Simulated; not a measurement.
All cells below were computed with PBE (plane-wave PAW, no spin polarisation, atoms fixed as given).

**Question.** Which of them gave these results: no gap, pressure 5.4 GPa, largest force 1.43 eV/Å, largest positive Bader charge +1.96 e?
A.
LaMgGa (420 eV, 5×5×7 mesh on the cell that ran, as a rule the primitive one, fermi-dirac 0.1 eV)
```
Ga Mg La
1.0
     7.63193    0.00000    0.00000
    -3.81597    6.60945    0.00000
     0.00000    0.00000    4.61410
Ga Mg La
3 3 3
Direct
  0.33330 0.66670 0.50000
  0.66670 0.33330 0.50000
  0.00000 0.00000 0.00000
  0.24150 0.00000 0.50000
  0.75850 0.75850 0.50000
  0.00000 0.24150 0.50000
  0.57829 0.00000 0.00000
  0.42171 0.42171 0.00000
  0.00000 0.57829 0.00000
```
B.
SnSb (420 eV, 10×10×10 mesh on the cell that ran, as a rule the primitive one, fermi-dirac 0.1 eV)
Space group Fm-3m (No. 225). a = 5.826 Å, b = 5.826 Å, c = 5.826 Å, α = 90.00°, β = 90.00°, γ = 90.00°
| atom | site | symmetry | x | y | z |
| --- | --- | --- | --- | --- | --- |
| Sn | 4a | m-3m | 0.0000 | 0.0000 | 0.0000 |
| Sb | 4b | m-3m | 0.5000 | 0.0000 | 0.0000 |
C.
Rb2SbCl6 (420 eV, 6×6×6 mesh on the cell that ran, as a rule the primitive one, fermi-dirac 0.0209 eV)
Space group Fm-3m (No. 225). a = 10.063 Å, b = 10.063 Å, c = 10.063 Å, α = 90.00°, β = 90.00°, γ = 90.00°
```
atom  site  symmetry       x       y       z
  Sb    4a      m-3m  0.0000  0.0000  0.0000
  Cl   24e      4m.m  0.2397  0.0000  0.0000
  Rb    8c      -43m  0.2500  0.7500  0.7500
```

**Answer.** C. The others gave SnSb: no gap, 14.4 GPa; LaMgGa: no gap, -0.2 GPa.

Origins: SnSb, a known structure type with other elements, at an estimated volume; LaMgGa, a database entry at a rescaled volume; Rb2SbCl6, a database entry at a rescaled volume. Caveats for one or more cells: many states at the Fermi level without spin polarisation, so a magnetic state may lie lower; the Fermi level lies in a narrow band between gaps, which spin or distortion may split.

Timing: 3 timed runs behind this (inputs of 2 to 9 atoms) needed 18 to 69 s of wall time each, on one thread of Intel Xeon 6975P-C (Granite Rapids) or Intel Xeon Platinum 8488C (Sapphire Rapids), where recorded. Launch command of the longest: `dft run input.yaml --threads 1 --pin off --max-ram 2560MiB --backend cpu --events-out ev --progress --plain --runs-dir out`. Some hosts were shared, and the program was a development build.
